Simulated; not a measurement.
Runs of the program on TiBr2. The structure is trigonal, space group P-3m1 (No. 164). Conventional cell: a = 3.629 Å, b = 3.629 Å, c = 6.492 Å, α = 90.00°, β = 90.00°, γ = 120.00°. Around Br (site symmetry 3m) lie 3 Ti at 2.65 Å. Around Ti (site symmetry -3m) lie 6 Br at 2.65 Å.

```tsv
task	level	cell	cutoff (eV)	smearing	basis error allowed	gap on the mesh (eV)	pressure (GPa)	largest force (eV/Å)
band structure	LDA	as given	221	fermi-dirac 0.05 eV	0.002 eV/atom	-	-6.2	(a)
relaxation of cell and atoms	LDA	relaxed	-	fermi-dirac 0.02 eV	0.002 eV/atom	-	0.0	-
single point	PBEsol	as given	241	fermi-dirac 0.05 eV	0.001 eV/atom	none	-4.1	0.33
single point	PBEsol	as given	222	gaussian 0.1 eV	0.002 eV/atom	none	-4.1	0.34
band structure	PBEsol	as given	222	fermi-dirac 0.05 eV	0.002 eV/atom	-	-4.1	0.34
```

Alike in all rows: potentials or basis all-electron LAPW, scalar-relativistic; no spin polarisation; k mesh 8 × 8 × 4.

Task: Estimate the missing entries.

Result: (a) 0.50.

Caveats: the cell's inner coordinates are idealised or old, which leaves forces on the atoms (some runs); semilocal functionals often make such compounds metallic where correlation or magnetic order opens a gap, which also shifts bond lengths (some runs); this functional lacks dispersion, which binds the layers, so the pressure and a relaxed spacing across them are unreliable (some runs).

A k mesh can miss the band edges, and the runs leave out spin-orbit coupling on Br.

A gap of «none» marks a metal or a gap under the smearing width.

Not every run made on this cell is shown here.

Wall-clock times with 3 atoms in the input: PBEsol single point (2 runs), 9.1 to 10 s each; LDA band structure, 26 s; PBEsol band structure, 29 s; LDA cell relaxation, 38 s. They ran on 2 threads of Arm Neoverse V2 or Intel Xeon at 2.5 GHz (Skylake/Cascade Lake). The times give a sense of scale, and aren't a controlled comparison. The hosts were shared, so the times are rough. The program was a development build.
